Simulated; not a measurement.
A vibration from a frozen displacement in LiNbO3

Computed with DFT r2SCAN, scalar-relativistic, plane waves, PAW. Cutoff 500 eV, Γ-centred 6×6×6 k-points, Gaussian smearing of 0.05 eV. No spin polarisation. Energies are free energies at this smearing, counted from the undisturbed cell; pressure is positive in compression.

Reference structure (relaxed at this level; this form isn't the usual structure):

```xyz
10
Lattice="2.6045 1.5037 4.7387 -2.6045 1.5037 4.7387 0.0000 -3.0074 4.7387" Properties=species:S:1:pos:R:3 pbc="T T T"
Li    0.0000    0.0000    5.0705
Li    0.0000    0.0000    9.1454
Nb    0.0000    0.0000    2.0439
Nb    0.0000    0.0000   12.1720
O    -1.0271    1.6338    8.2136
O    -0.9014   -1.7064    8.2136
O     1.9285    0.0726    8.2136
O     1.0271   -1.6338    6.0024
O     0.9014    1.7064    6.0024
O    -1.9285   -0.0726    6.0024
```

Atom 5 (O) is moved by x along the Cartesian unit vector (0.000, 1.000, 0.000); the cell and all other atoms stay fixed. The cell's volume is 111.35 Å³; the moved atoms weigh 15.999 u together and the others 279.688 u.

| x (Å) | ΔE (meV/cell) | total force on the moved atoms along the move (eV/Å) | pressure (GPa) |
| --- | --- | --- | --- |
| -0.2000 | 263.13 | 2.4699 | -2.8503 |
| -0.1200 | 99.66 | 1.5953 | -1.9179 |
| 0.0000 | 0.00 | 0.0033 | -0.0114 |
| 0.0800 | 49.91 | -1.2835 | 1.6373 |
| 0.1600 | 210.74 | -2.7715 | 3.6161 |

**Question.** What frequency belongs to this motion?

**Answer.** The force constant is k = −dF/dx = 14.958 eV/Å², from the parabola through x = -0.1200, 0 and 0.0800. In every cell the moved atoms swing against the rest, so the mass is μ = m₁m₂/(m₁ + m₂) = 15.133 u, and ν̃ = 521.5 cm⁻¹ × √(|k|/μ) = 518 cm⁻¹. Steps this long are already anharmonic: the energies of the same points give k = 14.543 eV/Å², so the harmonic k is uncertain by that gap or more. The pattern needn't be a normal mode: ν̃² is then a weighted mean of the squared nonzero frequencies at the zone centre of this cell, taken without macroscopic field, so it lies between the lowest and the highest of them.

**Question.** How far does the harmonic law reach?

**Answer.** At x = -0.200 Å, kx²/2 = 299.15 meV against the computed 263.13 meV (-12.0 %): the well softens in this direction at large amplitude.

Cost: 5 runs of about 7.2 core-minutes in all, on AMD EPYC 7R43 (Zen 3) (shared hosts).